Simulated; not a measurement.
# Lattice dynamics at Γ of LiNbO2 (P6_3/mmc)

Perturbation theory with PBEsol in a PAW code on the PBEsol cell, ground state and force constants on a 9×9×2 mesh. Spin-unpolarised throughout; all numbers are computed.

Space group P6_3/mmc (No. 194), hexagonal; conventional cell a = 2.892 Å, c = 10.393 Å, 9.41 Å³ an atom. Li has 6 O at 2.11 Å; Nb has 6 O at 2.13 Å and 6 Nb at 2.89 Å; O has 3 Li at 2.11 Å and 3 Nb at 2.13 Å.

```cif
data_structure
_symmetry_space_group_name_H-M 'P6_3/mmc'
_symmetry_Int_Tables_number 194
_cell_length_a 2.8921
_cell_length_b 2.8921
_cell_length_c 10.3930
_cell_angle_alpha 90.000
_cell_angle_beta 90.000
_cell_angle_gamma 120.000
_cell_volume 75.28
loop_
_atom_site_label
_atom_site_type_symbol
_atom_site_symmetry_multiplicity
_atom_site_Wyckoff_symbol
_atom_site_fract_x
_atom_site_fract_y
_atom_site_fract_z
_atom_site_occupancy
Li1 Li 2 a 0.00000 0.00000 0.00000 1
Nb1 Nb 2 d 0.33333 0.66667 0.75000 1
O1 O 4 f 0.33333 0.66667 0.12338 1
```

Optical modes without the longitudinal term:

| ω (cm⁻¹) | degeneracy | IR intensity, summed over the level ((D/Å)²/amu) |
| --- | --- | --- |
| 70 | 2 | 0.00 |
| 142 | 1 | 0.00 |
| 218 | 2 | 0.00 |
| 227 | 2 | 12.48 |
| 407 | 1 | 27.86 |
| 416 | 2 | 0.00 |
| 420 | 2 | 0.00 |
| 451 | 2 | 48.83 |
| 454 | 2 | 0.00 |
| 493 | 1 | 0.00 |
| 627 | 1 | 7.25 |
| 630 | 1 | 0.00 |
| 676 | 1 | 0.00 |
| 704 | 1 | 0.00 |

The zone-centre optical frequencies run from 70 to 704 cm⁻¹, none imaginary (the rest of the zone wasn't tested). With the long-range field the highest mode reaches 720 cm⁻¹. The program warns that the force constants, and all that is formed from them, aren't settled on this k mesh. Of the real levels 4 are infrared active, the strongest at 451 cm⁻¹.

The clamped-ion dielectric constant comes out as 10.89 along x and y, 3.86 along z. With the ions relaxed, ε⁰ is 17.7 along x and y, 9.2 along z. Born charges, averaged over directions: Li +1.32, Nb +2.15, O -1.74 e.

For comparison, on the r2SCAN cell the mean ε∞ is 8.26 with r2SCAN (ground state on 9×9×2; least gap 1.84 eV in its run on 12×12×4 and the special points).

Spin-orbit coupling is left out.

Time and hardware: 7 timed runs behind this took 4 to 92 s of wall time each (median 12 s), on 4 threads of Arm Neoverse V2. Among them: PBE band structure (8 atoms), 4 s; r2SCAN single point (8 atoms), 5.8 s; PBE relaxation (8 atoms), 9.7 s; PBEsol relaxation (8 atoms), 12 s; r2SCAN relaxation (8 atoms), 16 s; PBEsol phonon run, 75 s. Launch command: `dft run input.yaml --threads 4 --pin off --max-ram 6451MiB --backend cpu --events-out ev --progress --plain --runs-dir out`. Each time covers all that its run computed. The hosts were shared, so the times are rough. The program was a development build.
